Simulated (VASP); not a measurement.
## LiBr: single point with PBEsol

LiBr:

```
CELL_PARAMETERS angstrom
4.13282 0.00000 0.00000
-2.06641 3.57913 0.00000
0.00000 0.00000 6.62158
ATOMIC_POSITIONS crystal
Li 0.66667 0.33333 0.87782
Li 0.33333 0.66667 0.37782
Br 0.66667 0.33333 0.49718
Br 0.33333 0.66667 0.99718
```

The cell comes from a database or a generator and needn't be the stable form of this composition.

- Program: VASP 6.6.1
- Task: single point
- Functional: PBEsol
- Potentials or basis: VASP PAW PBE potentials, release 64 (Li_sv, Br)
- Cutoff: 520 eV
- k mesh: 6 × 6 × 4
- Occupations: gaussian, width 0.05 eV
- Spin: no spin polarisation
- Dipole correction: no
- Further INCAR settings: ALGO = Fast; EDIFF = 1e-06; NBANDS = 18

| Property | Result |
| --- | --- |
| Band gap on the k mesh | 4.83 eV, direct |

Levels at points of the mesh, in eV from the valence-band top:
```
           k point  band 8  band 9  band 10  band 11  band 12  band 13
(0.00, 0.00, 0.00)   -0.08   -0.08     0.00     4.83     6.82     8.54
(0.50, 0.00, 0.00)   -1.03   -0.68    -0.39     6.70     6.74     7.72
(0.00, 0.00, 0.50)   -0.27   -0.27    -0.27     6.18     6.18     8.78
(0.50, 0.00, 0.50)   -0.73   -0.67    -0.67     6.18     6.18     8.49
```

Wall time 33 s on 1 thread of Intel(R) Xeon(R) Platinum 8488C (Sapphire Rapids) (shared host), peak memory 0.21 GiB.

 A k mesh can miss the band edges.
